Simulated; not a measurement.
Defect calculation, host AlAs

All numbers below come from an electronic-structure code, DFT PBE, scalar-relativistic, plane waves, PAW. Run with 420 eV cutoff, 2×2×2 k-mesh, shifted by half a step, Gaussian smearing of 0.01 eV, collinear spin in charge +1, -1 alone.

Host crystal, relaxed:

```
Al As
1.0
     4.04165    0.00000    0.00000
    -2.02083    3.50017    0.00000
     0.00000    0.00000    6.64117
Al As
2 2
Direct
  0.33333 0.66667 0.00070
  0.66667 0.33333 0.50070
  0.33333 0.66667 0.37530
  0.66667 0.33333 0.87530
```

Supercell of 36 atoms, rows in host cell vectors: -1 1 -1; 2 1 -1; -1 -2 -1. Atoms relax at the host's cell from a start displaced at random by 0.05 Å near the defect, so other minima may exist. The cell is small, so energies carry finite-size errors of tenths of an eV. The host's Kohn–Sham gap is 1.70 eV. Atoms are taken from and returned to the elements' standard states. Charged cells are corrected for image charges with the computed static dielectric tensor (mean 11.5) and aligned with the host's potential at far atoms (alignment terms reach 0.27 eV). No band-filling term is added, and the Fermi level counts from the host's valence band top.

Spin-orbit coupling is left out, which matters for the bands and energies of heavy elements. Starting moments were lost in some runs.

The defect is a foreign atom on an As site at (0.333, 0.667, 0.375) of the host cell.

```tsv
charge	E_f at the valence band top (eV)	over the neutral state (eV)	moment (μB)	largest move (Å)	atoms near the site
+1	1.71	0.11	0.00	0.22	1 Al at 2.68 Å, 3 Al at 2.70 Å
0	1.60	0.00	0.00	0.20	3 Al at 2.66 Å, 1 Al at 2.68 Å
-1	3.56	1.96	0.50	0.22	3 Al at 2.67 Å, 1 Al at 2.69 Å
```

Among the charges computed the stable one is 0 at the valence band top and stays so across the gap. In charge +1, -1 the extra carrier would gain by moving to a band edge of the host, so it isn't bound in the gap. In charge +1, -1 the cell has partly filled bands: a level of the defect may be part filled, the carrier may sit in the host's bands, or levels may cross between the k points, so transitions that involve it are doubtful. Fractional moments come from partly filled bands of the small cell.

Problem. Which element is it? Judge by the nearest distance in charge 0 and covalent radii.
A. Bi
B. Nb
C. Ca
D. Ge
E. Zn

Solution. A. The nearest neighbour is Al at 2.66 Å, and the summed covalent radii with Al are 2.69 Å for Bi, 2.97 Å for Ca, 2.41 Å for Ge, 2.85 Å for Nb, 2.43 Å for Zn, so Bi fits best. Bonds can miss such sums by a tenth of an ångström or more.

This wurtzite form isn't the usual stable structure of the compound.

Time and hardware: 7 of the runs behind this needed 1.9 s to 6.7 min of wall time each (median 23 s), on 1 to 4 threads of Arm Neoverse V1 or Intel Xeon 6975P-C (Granite Rapids), where recorded. Among them: PBE single point, 5.8 s on 4 threads; PBE relaxation (3 runs), 2.4 to 6.7 min each on 4 threads. Launch command of the longest: `dft run input.yaml --threads 4 --pin off --max-ram 10240MiB --backend cpu --events-out ev --progress --plain --runs-dir out`. This isn't a like-for-like benchmark. Some machines were shared, and the program was a development build.
